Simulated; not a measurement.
The system is SnSe.

```
Sn Se
1.0
     0.00000    3.01000    3.01000
     3.01000    0.00000    3.01000
     3.01000    3.01000    0.00000
Sn Se
1 1
Cartesian
  0.0000 0.0000 0.0000
  3.0100 3.0100 3.0100
```

Measurements of this composition are mostly on another form, of space group No. 62.

- Program: an electronic-structure code
- Task: relaxation of cell and atoms
- Functional: RPBE
- Dispersion: D3(BJ)
- Potentials or basis: all-electron LAPW, scalar-relativistic
- Basis error allowed: 0.001 eV/atom
- k mesh: 8 × 8 × 8
- Occupations: fermi-dirac, width 0.05 eV
- Spin: no spin polarisation

At the start: volume 27.27 Å³/atom.

Question: How do energy, volume and symmetry change on relaxing?

Answer: Over 6 steps the energy falls by 202.0 meV/atom and the volume is 22.28 Å³/atom (-18.3 %); space group Fm-3m (No. 225, to 0.05 Å).

The path:
```tsv
step	energy change (eV)	largest force (eV/Å)	volume (Å³)
1	0.0000	0.0000	54.54
2	-0.3735	0.0000	46.95
3	-0.3975	0.0000	43.54
4	-0.4039	0.0000	44.65
5	-0.4039	0.0000	44.56
6	-0.4039	0.0000	44.56
```

Final structure:
```xyz
2
Lattice="0.0000 2.8139 2.8139 2.8139 0.0000 2.8139 2.8139 2.8139 0.0000" Properties=species:S:1:pos:R:3 pbc="T T T"
Sn    0.0000    0.0000    0.0000
Se    2.8139    2.8139    2.8139
```

Caveat: the volume moved by over 15 %; the volume moved by -18 % from the deposited cell, more than functionals usually miss.

Time and hardware: the RPBE+D3(BJ) cell relaxation behind this (2 atoms in its input) needed 29 s of wall time on one thread of Arm Neoverse V1, with a peak memory of 0.3 GiB. Command: `dft run input.yaml --threads 1 --pin off --max-ram 3072MiB --backend cpu --events-out ev --progress --plain --runs-dir out`. The host was shared, and the program was a development build.
